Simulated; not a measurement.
## Li2S: the effect of functional

The system is Li2S.

```
S Li
1.0
     0.00000    2.86334    2.86334
     2.86334    0.00000    2.86334
     2.86334    2.86334    0.00000
S Li
1 2
Cartesian
  0.0000 0.0000 0.0000
  4.2950 4.2950 4.2950
  1.4317 1.4317 1.4317
```

The cell isn't the ideal one: volume scaled by 1.02.

Alike in all runs:

- Program: an electronic-structure code
- Task: single point
- Potentials or basis: all-electron LAPW, scalar-relativistic
- Cutoff: 150 eV (chosen from the basis error)
- Basis error allowed: 0.002 eV/atom
- k mesh: 8 × 8 × 8
- Occupations: fermi-dirac, width 0.05 eV
- Spin: no spin polarisation

```csv
functional,gap on the mesh (eV),pressure (GPa)
LDA,3.18,-3.3
PBEsol,?,?
r2SCAN,3.89,-0.8
```

Problem. What does the run with functional PBEsol give?

Solution. gap on the mesh 3.23 eV; pressure -1.5 GPa.

A k mesh can miss the band edges.

Wall times with 3 atoms in the input: PBEsol single point, 1.1 s; r2SCAN single point, 1.5 s; LDA single point, 2.4 s. They ran on 2 threads of AMD EPYC 7R13 (Zen 3). Each time covers all that its run computed. The hosts were shared, so the times are rough. The program was a development build.
